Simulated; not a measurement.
HfPt, DFT, PBEsol, all-electron PAW with datasets made for the crystal, scalar-relativistic, run on 1 thread of Intel(R) Xeon(R) 6975P-C (Granite Rapids) on a shared host.

The cell comes from COD entry 1522741, which wasn't checked; take it as a given geometry. The listed cell was then made from it by scaling, straining or moving an atom.

Command: `dft run input.yaml --threads 1 --pin off --max-ram 3072MiB --backend cpu --events-out ev --progress --plain --runs-dir out`

```yaml
crystal:
  lattice:
    - [3.2407309758, 0.0, 0.0]
    - [0.0, 3.2407309758, 0.0]
    - [0.0, 0.0, 3.2407309758]
  atoms:
    - { symbol: Hf, position: [0.0, 0.0, 0.0] }
    - { symbol: Pt, position: [0.5, 0.5, 0.5] }
kpoints:
  mp_grid: { grid: [11, 11, 11] }
scf:
  occupations: { method: fermi_dirac, width: 0.03 }
hamiltonian:
  xc: pbesol
  pseudopotentials: { kind: all_electron, datasets: crystal }
output:
  forces: true
  stress: true
  eigenvalues: true
  efg: { contact_densities: true }
```

Task: How large is the problem that the program sets up?

Result: 56 irreducible k-points, 587 plane waves at Γ, 24 bands.

Task: About how long does it take, and how much memory does it use?

Result: 13 s of wall time for 10 SCF iterations, with a peak of 0.83 GiB. Times on shared machines scatter by tens of per cent.

Task: And the same cell and mesh by frozen-core PAW, asked for forces, stress, eigenvalues, efg, on the same hardware?

Result: 3.3 s, peak memory 0.47 GiB.
